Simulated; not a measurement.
NbRu: convergence with k mesh

Input of the first run (k mesh 3 × 3 × 3); the others differ in this setting and in those tied to it:

input.yaml

```yaml
crystal:
  lattice:
    - [3.0, 0.0, 0.0]
    - [0.0, 3.0, 0.0]
    - [0.0, 0.0, 3.38]
  atoms:
    - { symbol: Ru, position: [0.5, 0.5, 0.5] }
    - { symbol: Nb, position: [0.0, 0.0, 0.0] }
hamiltonian:
  xc: lda
  pseudopotentials: { kind: paw_fr }
magnetization:
  noncollinear: true
  spin_orbit: true
kpoints:
  mp_grid: { grid: [3, 3, 3] }
scf:
  occupations: { method: fermi_dirac, width: 0.05 }
output:
  forces: true
  stress: true
  eigenvalues: true
```

Potentials or basis: built-in PAW.

Launch:

```bash
$ dft run input.yaml --threads 2 --pin off --max-ram 5632MiB --backend cpu --events-out ev --progress --plain --runs-dir out
```

Hardware: 2 threads of Intel(R) Xeon(R) Processor @ 2.50GHz (Skylake/Cascade Lake) (shared host).

Q: The values tried are 3 × 3 × 3, 4 × 4 × 4, 5 × 5 × 5, 6 × 6 × 6, 8 × 8 × 7, 10 × 10 × 9, 12 × 12 × 11, 14 × 14 × 13, loosest first. From which on does the energy stay within 1 meV/atom of the tightest run that finished?

A: From 12 × 12 × 11 on.

```
      k mesh  energy less the tightest run, at zero smearing (meV/atom)  pressure (GPa)  SCF cycles  CPU time (s)  peak memory (GiB)
   3 × 3 × 3                                                     -41.36            0.21           9           4.5               0.38
   4 × 4 × 4                                                     -27.16           -0.67           9           7.9               0.42
   5 × 5 × 5                                                     -12.29           -0.27           9           7.7               0.42
   6 × 6 × 6                                                       1.93           -0.35           9            14               0.47
   8 × 8 × 7                                                      -7.45           -0.70           9            20               0.49
 10 × 10 × 9                                                      -7.70           -0.45           9            34               0.55
12 × 12 × 11                                                      -0.52           -0.34           9            54               0.64
14 × 14 × 13                                                       0.00           -0.34           9            76               0.75
```

Against the tightest run, the pressure stays within 0.1 GPa from 12 × 12 × 11 on. Meshes of other sizes hit other points, so gaps and Fermi surfaces needn't settle smoothly. The tightest run that finished is the yardstick and may itself not be fully converged.

Caveat, for the tightest run too: the PAW data sets come from PBE, with cores solved anew for the run's functional, which leaves a small shift of forces and pressure.
